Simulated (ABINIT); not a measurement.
Input of an ABINIT 10.8.3 (patched build) run:

Contents of run.abi:

```
# Datasets: one volume each
ndtset 7
getwfk -1
scalecart1 3*0.9795861087
scalecart2 3*0.9864848297
scalecart3 3*0.9932883884
scalecart4 3*1.0000000000
scalecart5 3*1.0066227096
scalecart6 3*1.0131594038
scalecart7 3*1.0196128224

# Pseudopotentials
pp_dirpath "./"
pseudos "Lu.LDA_PW-JTH.xml, H.LDA_PW-JTH.xml"

# Structure
acell 3.5588684297 3.5588684297 3.5588684297 Angstrom
rprim
     0.0000000000     0.7071067812     0.7071067812
     0.7071067812     0.0000000000     0.7071067812
     0.7071067812     0.7071067812     0.0000000000
ntypat 2
znucl 71 1
natom 3
typat 1 2 2
xred
     0.0000000000     0.0000000000     0.0000000000
     0.7500000000     0.7500000000     0.7500000000
     0.2500000000     0.2500000000     0.2500000000

# Plane-wave basis
ecut 25.0
pawecutdg 47.0

# k points
kptopt 1
ngkpt 9 9 9
nshiftk 1
shiftk 0.0 0.0 0.0

# Exchange and correlation
ixc 7

# Bands and occupations
nband 18
occopt 3
tsmear 0.05 eV

# SCF cycle
nstep 100
tolvrs 1.0e-9

# Output
iomode 3
prtwf 1
prtden 0
prteig 0
prtebands 0
enunit 2
```

Potentials or basis: JTH PAW LDA v2.0.

Run with:

```sh
$ abinit run.abi > log 2>&1
```

What does it give for the bulk modulus?

106 GPa (rough).

What does it give for the equilibrium volume?

9.92 Å³/atom (rough: see the caveat).

Energy against volume, from the lowest point:
```csv
volume (Å³/atom),energy (meV/atom)
9.987,0.00
10.199,2.38
10.412,7.38
10.624,14.78
10.837,24.29
11.049,35.74
11.262,48.91
```

Caveat: pressures at fixed basis lie under the slope of the energies; the minimum lies near or beyond the end of the volumes run. The run has no spin-orbit coupling, so splittings on Lu are missing.

Timing: the LDA equation of state behind this (3 atoms in its input) took 8.3 min on one thread of Arm Neoverse V1. The host was shared, so the time is rough.
